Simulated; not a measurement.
A first try at a test of the smearing width of LaMg3, space group P4/mmm, using the Python package of the program (0.2.0).

`smear.py`
```python
"""How the energy of LaMg3 depends on the smearing."""

import csv
import logging
import sys

import dft as az
from ase import Atoms

logging.basicConfig(stream=sys.stdout, format="%(levelname)s:%(name)s:%(message)s")
log = logging.getLogger("calc")
log.setLevel(logging.INFO)

XC = "pbesol"
DISPERSION = "d4"
MESH = (5, 5, 4)

atoms = Atoms(
    ["La", "Mg", "Mg", "Mg"],
    positions=[
        (0.0, 0.0, 0.0),
        (0.5, 0.0, 0.5),
        (0.5, 0.5, 0.0),
        (0.0, 0.5, 0.5),
    ],
    cell=[
        (4.752653, 0.0, 0.0),
        (0.0, 4.752653, 0.0),
        (0.0, 0.0, 4.966865),
    ],
    pbc=True,
)
system = az.Crystal.from_ase(atoms)

setup = system.calculation().scf(max_iterations=90)
setup = setup.pseudopotentials("paw", paw={"folder": "soft_1"})
setup = setup.functional(XC, dispersion=DISPERSION)
setup = setup.basis(41 * az.Ry)
setup = setup.kpoints(*MESH)

rows = []
for value in [0.3, 0.2, 0.1, 0.05]:
    r = setup.occupations("methfessel_paxton", width=value).run(threads=1).report
    rows.append((value, r["free_energy_ev"] / len(r["lattice"]["sites"]), r["n_iterations"], r["n_kpoints"]))

with open("smear.csv", "w", newline="") as handle:
    writer = csv.writer(handle)
    writer.writerow(["width (eV)", "F/atom (eV)", "iterations", "k-points"])
    writer.writerows([round(v, 5) if isinstance(v, float) else v for v in row] for row in rows)

# differences from the last row
for row in rows[:-1]:
    shift = 1000 * (row[1] - rows[-1][1])
    log.info(f"{row[0]}: {shift:+.2f} meV/atom" + ("  (within 2 meV)" if abs(shift) < 2 else ""))
```

Output of `python smear.py`:
```text
DeckWarning: soft_1/La.paw: the record states the generating functional pbe (its physics header spells it `PBE`), which answers neither for hamiltonian.xc's functional nor for the pbesol [...]
DeckWarning: soft_1/Mg.paw: the record states the generating functional pbe (its physics header spells it `PBE`), which answers neither for hamiltonian.xc's functional nor for the pbesol [...]
INFO:calc:0.3: -2.04 meV/atom
INFO:calc:0.2: -1.97 meV/atom  (within 2 meV)
INFO:calc:0.1: -0.77 meV/atom  (within 2 meV)
```
(Warnings from the package without file and line, shortened.)

No error stopped it. What is wrong with the input all the same?

The fault: fractional coordinates are given to ASE as Cartesian positions. The cap on steps that the faulty run carried goes too. Mended:

```diff
--- before
+++ after
@@ -19,3 +19,3 @@
     ["La", "Mg", "Mg", "Mg"],
-    positions=[
+    scaled_positions=[
         (0.0, 0.0, 0.0),
@@ -34,3 +34,3 @@
 
-setup = system.calculation().scf(max_iterations=90)
+setup = system.calculation()
 setup = setup.pseudopotentials("paw", paw={"folder": "soft_1"})
```

The mended script runs so:

Running `python smear.py` prints:
```text
DeckWarning: soft_1/La.paw: the record states the generating functional pbe (its physics header spells it `PBE`), which answers neither for hamiltonian.xc's functional nor for the pbesol [...]
DeckWarning: soft_1/Mg.paw: the record states the generating functional pbe (its physics header spells it `PBE`), which answers neither for hamiltonian.xc's functional nor for the pbesol [...]
INFO:calc:0.3: -0.70 meV/atom  (within 2 meV)
INFO:calc:0.2: -0.66 meV/atom  (within 2 meV)
INFO:calc:0.1: -0.45 meV/atom  (within 2 meV)
```
(Warnings from the package without file and line, shortened.)

File `smear.csv` afterwards:
```csv
width (eV),F/atom (eV),iterations,k-points
0.3,-2974.5396,8,18
0.2,-2974.53956,8,18
0.1,-2974.53935,8,18
0.05,-2974.5389,8,18
```

What to keep in mind:
- Dispersion corrections can be off by several per cent in the lattices of metals, and by several GPa in the pressure at a fixed cell.
- The mesh is modest for a metal, so energies can be off by several to tens of meV an atom and pressures by half a GPa or more; differences at equal mesh fare better.
- The PAW files read here were made with PBE, not with each functional that runs on them.
- The narrowest width needs the finest mesh, so the last row is no converged reference.
- The structure comes from a database of computed cells and needn't be a stable or known phase.
- Wall time of the script: 8.9 s on 1 thread of Intel(R) Xeon(R) Processor @ 2.30GHz (shared host), peak memory 0.59 GiB.
